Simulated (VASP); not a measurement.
A run of VASP 6.6.1:

File INCAR:

```
PREC     = Accurate       # precision mode
ENCUT    = 520            # plane-wave cutoff, eV
EDIFF    = 1E-7           # SCF threshold, eV
ISMEAR   = 0              # smearing method
SIGMA    = 0.1            # smearing width, eV
LREAL    = False          # projectors in reciprocal space
LASPH    = True           # aspherical terms in the spheres
NELM     = 100            # most SCF steps
ALGO     = Normal         # electronic algorithm
ISIF     = 2              # what is computed and relaxed
LWAVE    = False          # write WAVECAR
LCHARG   = True           # write CHGCAR
LELF     = True           # ELF
LVHAR    = True         
NBANDS   = 26             # bands
```

KPOINTS

```
regular mesh
0
Gamma
  6 6 6
```

The input POSCAR:

```
ZnCdSe2
1.0
    2.1124767937      1.2196390455      6.9168359716
   -2.1124767937      1.2196390455      6.9168359716
    0.0000000000     -2.4392780910      6.9168359716
Zn Cd Se
1 1 2
Direct
    0.4998040000      0.4998040000      0.4998040000
    0.0008280000      0.0008280000      0.0008280000
    0.1303460000      0.1303460000      0.1303460000
    0.6190220000      0.6190220000      0.6190220000
```

Potentials or basis: VASP PAW LDA potentials, release 64 (Zn, Cd, Se).

The run is started by

```bash
$ cat potpaw_LDA.64/Zn/POTCAR potpaw_LDA.64/Cd/POTCAR potpaw_LDA.64/Se/POTCAR > POTCAR
$ mpirun -np 1 vasp_std > vasp.out
```

Hardware: 1 thread of Intel(R) Xeon(R) 6975P-C (Granite Rapids) (shared host).

**Question.** Estimate the wall time of this run.

**Answer.** Wall time 2.9 min on 1 thread of Intel(R) Xeon(R) 6975P-C (Granite Rapids) (shared host), peak memory 0.36 GiB. Counts: scf iterations 14, k points 32.
